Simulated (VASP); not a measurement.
Wanted: the native input for a VASP 6.6.1 run.

```
Task                   : single point
Functional             : PBEsol
Potentials or basis    : VASP PAW PBE potentials, release 64 (Zr_sv, H, C)
Cutoff                 : 520 eV
k mesh                 : 4 × 4 × 2
Occupations            : fermi-dirac, width 0.15 eV
Spin                   : no spin polarisation
Dipole correction      : no
Further INCAR settings : ALGO = Fast; EDIFF = 1e-06; NBANDS = 22
```

The structure of Zr2HC lies in POSCAR:

```
Zr2HC
1.0
    3.3419114600      0.0000000000      0.0000000000
   -1.6709557300      2.8941802200      0.0000000000
    0.0000000000      0.0000000000      5.4651046400
Zr H C
2 1 1
Direct
    0.0000000000      0.0000000000      0.7657673500
    0.3333333333      0.6666666667      0.2347302200
    0.0000000000      0.0000000000      0.3876799400
    0.6666666667      0.3333333333      0.9958214900
```

The cell comes from a database or a generator and needn't be the stable form of this composition.

One way to write it, as run:

INCAR

```
SYSTEM = Zr2HC
PREC     = Accurate       ! precision mode
ENCUT    = 520            ! plane-wave cutoff, eV
EDIFF    = 1E-6           ! SCF threshold, eV
ISMEAR   = -1             ! smearing method
SIGMA    = 0.15           ! smearing width, eV
LREAL    = .FALSE.        ! projectors in reciprocal space
LASPH    = .TRUE.         ! aspherical terms in the spheres
NELM     = 100            ! most SCF steps
ALGO     = Fast           ! electronic algorithm
ISIF     = 2              ! what is computed and relaxed
LWAVE    = .FALSE.        ! write WAVECAR
LCHARG   = .TRUE.         ! write CHGCAR
GGA      = PS             ! functional
LELF     = .TRUE.         ! ELF
LVHAR    = .TRUE.       
NBANDS   = 22             ! bands
```

KPOINTS

```
Automatic mesh
0
G
  4 4 2
  0 0 0
```

Potentials or basis: VASP PAW PBE potentials, release 64 (Zr_sv, H, C).

Command:

```console
$ cat potpaw_PBE.64/Zr_sv/POTCAR potpaw_PBE.64/H/POTCAR potpaw_PBE.64/C/POTCAR > POTCAR
$ mpirun -np 1 vasp_std > vasp.out
```

It gave:

- Pressure: -3.8 GPa
- Largest force: 0.109 eV/Å
- Band gap on the k mesh: none (metal or under the smearing width)

Caveat: the k mesh is coarse (spacing up to 0.57 Å⁻¹), so the values aren't converged; the PAW data sets were made with another functional, which shifts forces and pressure a little.

Run time: 17 s on 1 thread of Intel(R) Xeon(R) 6975P-C (Granite Rapids), with other jobs on the host, peak memory 0.17 GiB.
